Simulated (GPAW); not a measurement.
NbB2: changing the choice of potentials or basis

```
CELL_PARAMETERS angstrom
3.08600 0.00000 0.00000
-1.54300 2.67255 0.00000
0.00000 0.00000 3.30600
ATOMIC_POSITIONS crystal
Nb 0.00000 0.00000 0.00000
B 0.66667 0.33333 0.50000
B 0.33333 0.66667 0.50000
```

Kept alike: task band structure; functional LDA; k mesh 10 × 10 × 8; occupations fermi-dirac, width 0.05 eV; no spin polarisation. Program: GPAW. Cutoffs run from 800 to 1600 eV. The mesh is that of the run's cell of 3 atoms. No spin-orbit coupling.

```csv
choice of potentials or basis,pressure (GPa)
HGH pseudopotentials,-5.99
PAW data sets generated for this functional,-6.67
the program's PAW data sets (release 1.2.1) made for this functional,-6.67
"the program's PAW data sets (release 1.2.1) made for this functional, other valence",-1.20
```

Pressure is positive in compression; the values hold the error of the finite cutoff, so their zero can differ a little from the energy's minimum. For a metal such a mesh leaves the last digits unconverged. Runs of this series that gave no sound value for these columns are left out.

Q: What does the choice of potentials or basis change here?

A: The pressure runs from -6.67 (PAW data sets generated for this functional; the program's PAW data sets (release 1.2.1) made for this functional) to -1.20 GPa (the program's PAW data sets (release 1.2.1) made for this functional, other valence).

Cost: 4 timed runs behind this (LDA band structure; inputs of 3 atoms) took 75 s to 2.4 min of wall time each, on one thread of Arm Neoverse V1. The hosts were shared with other jobs, which can slow a run.
